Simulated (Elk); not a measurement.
# RaF2 (Fm-3m) in Elk: single point with PBE

Aim: the single point of RaF2 with PBE.

Program: Elk 11.2.3 (patched build). These are calculated values, not measurements. Logs are shortened: lines on timing, memory, paths and dates and some standing lists are left out, and cuts for length are marked.

### Step 1. The structure

The structure is cubic, space group Fm-3m (No. 225). Conventional cell: a = 6.368 Å, b = 6.368 Å, c = 6.368 Å, α = 90.00°, β = 90.00°, γ = 90.00°. Around Ra (site symmetry m-3m) lie 8 F at 2.76 Å. Around F (site symmetry -43m) lie 4 Ra at 2.76 Å.

### Step 2. Single point, PBE

Input file elk.in:

```
tasks
  0

xctype
  20

rgkmax
  8.0

gmaxvr
  14.0

lmaxapw
  9

lmaxo
  8

nrmtscf
  1.5

nempty
  8

epspot
  1e-06

epsengy
  1e-05

maxscl
  120

stype
  3

swidth
  0.001837466

tforce
  .true.

sppath
  './'

avec
  0.00000000000 6.01688798081 6.01688798081
  6.01688798081 0.00000000000 6.01688798081
  6.01688798081 6.01688798081 0.00000000000

atoms
  2
  'Ra.in'
  1
  0.0000000000 0.0000000000 0.0000000000   0.000 0.000 0.000
  'F.in'
  2
  0.7500000000 0.7500000000 0.7500000000   0.000 0.000 0.000
  0.2500000000 0.2500000000 0.2500000000   0.000 0.000 0.000

ngridk
  7 7 7
```

Input file Ra.in:

```
 'Ra'                                       : spsymb
 'radium'                                   : spname
  -88.0000                                  : spzn
   411972.7979                              : spmass
  0.213201E-06    2.9300    58.4671    800    : rminsp, rmt, rmaxsp, nrmt
  25                                        : nstsp
   1   0   1   2.00000  T                   : nsp, lsp, ksp, occsp, spcore
   2   0   1   2.00000  T
   2   1   1   2.00000  T
   2   1   2   4.00000  T
   3   0   1   2.00000  T
   3   1   1   2.00000  T
   3   1   2   4.00000  T
   3   2   2   4.00000  T
   3   2   3   6.00000  T
   4   0   1   2.00000  T
   4   1   1   2.00000  T
   4   1   2   4.00000  T
   4   2   2   4.00000  T
   4   2   3   6.00000  T
   4   3   3   6.00000  T
   4   3   4   8.00000  T
   5   0   1   2.00000  T
   5   1   1   2.00000  T
   5   1   2   4.00000  T
   5   2   2   4.00000  F
   5   2   3   6.00000  F
   6   0   1   2.00000  F
   6   1   1   2.00000  F
   6   1   2   4.00000  F
   7   0   1   2.00000  F
   1                                        : apword
    0.1500   0  F                           : apwe0, apwdm, apwve
   0                                        : nlx
  7    : nlorb
   0   2                                    : lorbl, lorbord
    0.1500   0  F                           : lorbe0, lorbdm, lorbve
    0.1500   1  F
   1   2                                    : lorbl, lorbord
    0.1500   0  F                           : lorbe0, lorbdm, lorbve
    0.1500   1  F
   2   2                                    : lorbl, lorbord
    0.1500   0  F                           : lorbe0, lorbdm, lorbve
    0.1500   1  F
   2   2                                    : lorbl, lorbord
    0.1500   0  F                           : lorbe0, lorbdm, lorbve
   -2.4469   0  T
   0   2                                    : lorbl, lorbord
    0.1500   0  F                           : lorbe0, lorbdm, lorbve
   -1.2846   0  T
   1   2                                    : lorbl, lorbord
    0.1500   0  F                           : lorbe0, lorbdm, lorbve
   -0.5588   0  T
   3   2
    0.5000   0  F
    0.5000   1  F
```

Input file F.in:

```
 'F'                                        : spsymb
 'fluorine'                                 : spname
  -9.00000                                  : spzn
   34631.97045                              : spmass
  0.666667E-06    1.9500    28.4379    300    : rminsp, rmt, rmaxsp, nrmt
   4                                        : nstsp
   1   0   1   2.00000  T                   : nsp, lsp, ksp, occsp, spcore
   2   0   1   2.00000  F
   2   1   1   2.00000  F
   2   1   2   3.00000  F
   1                                        : apword
    0.1500   0  F                           : apwe0, apwdm, apwve
   0                                        : nlx
   4                                        : nlorb
   0   2                                    : lorbl, lorbord
    0.1500   0  F                           : lorbe0, lorbdm, lorbve
    0.1500   1  F
   1   2                                    : lorbl, lorbord
    0.1500   0  F                           : lorbe0, lorbdm, lorbve
    0.1500   1  F
   0   2                                    : lorbl, lorbord
    0.1500   0  F                           : lorbe0, lorbdm, lorbve
   -1.0894   0  T
   1   2                                    : lorbl, lorbord
    0.1500   0  F                           : lorbe0, lorbdm, lorbve
   -0.4142   0  T
```

Potentials or basis: APW+lo.

The run is started by

```console
$ OMP_NUM_THREADS=4 elk
```

INFO.OUT:

```text
┌─────────────────────────┐
│ Elk code version 11.2.3 │
└─────────────────────────┘

All units are atomic (Hartree, Bohr, etc.)

┌─────────────────────────────────────────────────┐
│ Ground-state run starting from atomic densities │
└─────────────────────────────────────────────────┘

Lattice vectors :
   0.000000000       6.016887981       6.016887981
   6.016887981       0.000000000       6.016887981
   6.016887981       6.016887981       0.000000000

Reciprocal lattice vectors :
 -0.5221291577      0.5221291577      0.5221291577
  0.5221291577     -0.5221291577      0.5221291577
  0.5221291577      0.5221291577     -0.5221291577

Unit cell volume      :    435.6580808
Brillouin zone volume :   0.5693690175

Muffin-tin inner radius fraction :   0.1000000000E-01

Nuclei treated as point charges

Species : 1 (Ra)
 parameters loaded from : Ra.in
 name : radium
 nuclear charge    :   -88.00000000
 electronic charge :    88.00000000
 atomic mass :    411972.7979
 muffin-tin radius :    2.930000000
 number of radial points in muffin-tin :   1197
 inner part over the whole radius :   0.9865232438E-02
 number on inner part of muffin-tin    :    869
 approximate nuclear radius :   0.1074619628E-03
 number of mesh points to nuclear radius :    472
 atomic positions (lattice), magnetic fields (Cartesian) :
  1 :   0.00000000  0.00000000  0.00000000    0.00000000  0.00000000  0.00000000

Species : 2 (F)
 parameters loaded from : F.in
 name : fluorine
 nuclear charge    :   -9.000000000
 electronic charge :    9.000000000
 atomic mass :    34631.97045
 muffin-tin radius :    1.950000000
 number of radial points in muffin-tin :    449
 inner part over the whole radius :   0.9964123462E-02
 number on inner part of muffin-tin    :    314
 approximate nuclear radius :   0.5278478738E-04
 number of mesh points to nuclear radius :    141
 atomic positions (lattice), magnetic fields (Cartesian) :
  1 :  -0.25000000 -0.25000000 -0.25000000    0.00000000  0.00000000  0.00000000
  2 :   0.25000000  0.25000000  0.25000000    0.00000000  0.00000000  0.00000000

Total number of atoms per unit cell :    3
Total muffin-tin volume :    167.4825225
 ratio of muffin-tin to unit cell volume :   0.3844357074

Spin treatment :
 spin-unpolarised

Number of Bravais lattice symmetries :   48
Number of crystal symmetries         :   48
Crystal has inversion symmetry
Real symmetric eigensolver will be used

k-point grid :      7     7     7
k-point offset :    0.000000000       0.000000000       0.000000000
k-point set is reduced with full crystal symmetry group
Total number of k-points :       20

Muffin-tin radius times maximum |G+k| :    8.000000000
 using average radius
Maximum |G+k| for APW functions       :    3.513909224
Maximum (1/2)|G+k|²                   :    6.173779017
Maximum |G| for potential and density :    14.00000000
Constant for pseudocharge density :   10
 order of it for each species :   17  17
 order of it for pair densities of each species (exact exchange by exxq0 0: 19) :   17   9
Radial integration step length :    1

G-vector grid sizes :     40    40    40
Number of G-vectors :    20107

Maximum angular momentum used for
 APW functions            :    9
 outer part of muffin-tin :    8
 inner part of muffin-tin :    2

Total nuclear charge    :   -106.0000000
Total core charge       :    72.00000000
Total valence charge    :    34.00000000
Total excess charge     :    0.000000000
Total electronic charge :    106.0000000

Effective Wigner radius, rₛ :   0.9936888876

Number of empty states         :     24
Total number of valence states :     42
Total number of core states    :     72

Third-order local-orbitals added for an l without core states : T
Total number of local-orbitals :     47

Exchange-correlation functional :     20     0     0
[... 21 lines left out ...]

Energies :
 Fermi                       :    -0.14441215536374
 sum of occupied eigenvalues :     -15812.964017415
 electron kinetic            :      30248.589626331
 core electron kinetic       :      29936.213339453
 Coulomb                     :     -55036.042713651
 Coulomb potential           :     -45444.358148799
 nuclear-nuclear             :     -1618.9843304610
 electron-nuclear            :     -61409.797162936
 Madelung                    :     -32313.863639252
 xc potential                :     -617.19549494718
 exchange                    :     -457.11222851136
 correlation                 :     -6.0620700026935
 electron entropic           :    -0.44696564593574E-11
 total energy                :     -25250.627385834

Density of states at Fermi energy :   0.5440835031E-07
 (states/Hartree/unit cell)

Estimated indirect band gap :   0.2795486946
 from k-point 15 to k-point 1
Estimated direct band gap   :   0.2956885469
 at k-point 1

Charges :
 core                        :    72.00000000
 valence                     :    34.00000000
 interstitial                :    2.231654261
 muffin-tins (core leakage)
  species : 1 (Ra)
   atom 1                    :    85.40739491     (  0.1331389957E-04)
  species : 2 (F)
   atom 1                    :    9.180475417     ( -0.9964070657E-06)
   atom 2                    :    9.180475417     ( -0.9964070657E-06)
 total in muffin-tins        :    103.7683457
 total calculated charge     :    106.0003697
 total charge                :    106.0000000
 error                       :   0.3697273672E-03

┌─────────────────┐
│ Loop number : 2 │
└─────────────────┘

Energies :
 Fermi                       :    -0.14149375848181
 sum of occupied eigenvalues :     -15812.859431577
 electron kinetic            :      30248.055910871
 core electron kinetic       :      29935.888588109
 Coulomb                     :     -55036.008741509
 Coulomb potential           :     -45444.260849040
 nuclear-nuclear             :     -1618.9843304610
 electron-nuclear            :     -61409.820799916
 Madelung                    :     -32313.878316989
 xc potential                :     -616.65449340801
 exchange                    :     -457.10125994834
 correlation                 :     -6.0620257278564
 electron entropic           :    -0.44761879608234E-11
 total energy                :     -25251.116116314

Density of states at Fermi energy :   0.5440932138E-07
 (states/Hartree/unit cell)

Estimated indirect band gap :   0.2782609107
 from k-point 15 to k-point 1
Estimated direct band gap   :   0.2940113894
 at k-point 1

Charges :
 core                        :    72.00000000
 valence                     :    34.00000000
 interstitial                :    2.238598918
 muffin-tins (core leakage)
  species : 1 (Ra)
   atom 1                    :    85.41123766     (  0.1330313493E-04)
  species : 2 (F)
   atom 1                    :    9.175081711     ( -0.9964068175E-06)
   atom 2                    :    9.175081711     ( -0.9964068175E-06)
 total in muffin-tins        :    103.7614011
 total calculated charge     :    106.0003700
 total charge                :    106.0000000
 error                       :   0.3699650077E-03

RMS change in Kohn-Sham potential (target) :   0.7411567448     (  0.1000000000E-05)
Absolute change in total energy (target)   :   0.4887304802     (  0.1000000000E-04)

[... 15 loops left out; their totals and residuals stand in TOTENERGY.OUT and RMSDVS.OUT ...]

┌──────────────────┐
│ Loop number : 18 │
└──────────────────┘

Energies :
 Fermi                       :     0.89489999346088E-01
 sum of occupied eigenvalues :     -15797.793396932
 electron kinetic            :      30246.680723290
 core electron kinetic       :      29935.787340402
 Coulomb                     :     -55034.141042205
 Coulomb potential           :     -45439.190927903
 nuclear-nuclear             :     -1618.9843304610
 electron-nuclear            :     -61410.589387613
 Madelung                    :     -32314.545578254
 xc potential                :     -605.28319231960
 exchange                    :     -456.67914696879
 correlation                 :     -6.0607476250925
 electron entropic           :    -0.45657604557196E-11
 total energy                :     -25250.200213509

Density of states at Fermi energy :   0.5441153378E-07
 (states/Hartree/unit cell)

Estimated indirect band gap :   0.2239727195
 from k-point 17 to k-point 1
Estimated direct band gap   :   0.2294621600
 at k-point 1

Charges :
 core                        :    72.00000000
 valence                     :    34.00000000
 interstitial                :    2.512334151
 muffin-tins (core leakage)
  species : 1 (Ra)
   atom 1                    :    85.59848323     (  0.1287141748E-04)
  species : 2 (F)
   atom 1                    :    8.944591309     ( -0.9964041507E-06)
   atom 2                    :    8.944591309     ( -0.9964041507E-06)
 total in muffin-tins        :    103.4876658
 total calculated charge     :    106.0003478
 total charge                :    106.0000000
 error                       :   0.3478138567E-03

RMS change in Kohn-Sham potential (target) :   0.5025707681E-08 (  0.1000000000E-05)
Absolute change in total energy (target)   :   0.1890432031E-05 (  0.1000000000E-04)

Convergence targets achieved

┌──────────────────┐
│ Loop number : 19 │
└──────────────────┘

Energies :
 Fermi                       :     0.89489997644443E-01
 sum of occupied eigenvalues :     -15797.793397025
 electron kinetic            :      30246.680723316
 core electron kinetic       :      29935.787340527
 Coulomb                     :     -55034.141042307
 Coulomb potential           :     -45439.190928065
 nuclear-nuclear             :     -1618.9843304610
 electron-nuclear            :     -61410.589387660
 Madelung                    :     -32314.545578275
 xc potential                :     -605.28319227696
 exchange                    :     -456.67914696848
 correlation                 :     -6.0607476250417
 electron entropic           :    -0.45657604557196E-11
 total energy                :     -25250.200213585

Density of states at Fermi energy :   0.5441153400E-07
 (states/Hartree/unit cell)

Estimated indirect band gap :   0.2239727197
 from k-point 17 to k-point 1
Estimated direct band gap   :   0.2294621603
 at k-point 1

Charges :
 core                        :    72.00000000
 valence                     :    34.00000000
 interstitial                :    2.512334153
 muffin-tins (core leakage)
  species : 1 (Ra)
   atom 1                    :    85.59848323     (  0.1287141971E-04)
  species : 2 (F)
   atom 1                    :    8.944591308     ( -0.9964041161E-06)
   atom 2                    :    8.944591308     ( -0.9964041161E-06)
 total in muffin-tins        :    103.4876658
 total calculated charge     :    106.0003478
 total charge                :    106.0000000
 error                       :   0.3478138546E-03

┌──────────────────────────────┐
│ Self-consistent loop stopped │
└──────────────────────────────┘

Warning : forces by one radial function for each l from d on (see nxlo)

Wrote STATE.OUT

Warning : forces can be off the total's slope at a low rgkmax or by a GGA

Forces :
 species :    1 (Ra)
  atom :    1
   Hellmann-Feynman          :    -0.00000000    0.00000000   -0.00000000
   IBS                       :     0.00000000   -0.00000000    0.00000000
   total force               :     0.00000000    0.00000000    0.00000000
   total magnitude           :     0.00000000
 species :    2 (F)
  atom :    1
   Hellmann-Feynman          :     0.00000000   -0.00000000   -0.00000000
   IBS                       :    -0.00000000    0.00000000    0.00000000
   total force               :    -0.00000000   -0.00000000   -0.00000000
   total magnitude           :     0.00000000
  atom :    2
   Hellmann-Feynman          :    -0.00000000   -0.00000000    0.00000000
   IBS                       :     0.00000000    0.00000000    0.00000000
   total force               :    -0.00000000    0.00000000    0.00000000
   total magnitude           :     0.00000000
```

It took 22 s on 4 threads of Arm Neoverse N1, shared host; peak memory 0.16 GiB.

Results:

* Free energy: -687092.9508 eV
* Band gap on the k mesh: 6.09 eV, indirect (least direct gap 6.24 eV)

Levels at points of the mesh, in eV from the valence-band top:
```
           k point  band 14  band 15  band 16  band 17  band 18  band 19  band 20  band 21
(0.00, 0.00, 0.00)    -1.43    -0.15    -0.15    -0.15     6.09     9.86     9.86    11.96
```

Caveat: spin-orbit coupling is left out, which moves the levels of the heavy elements; an odd mesh through Γ misses points on the zone boundary, where band edges often lie.
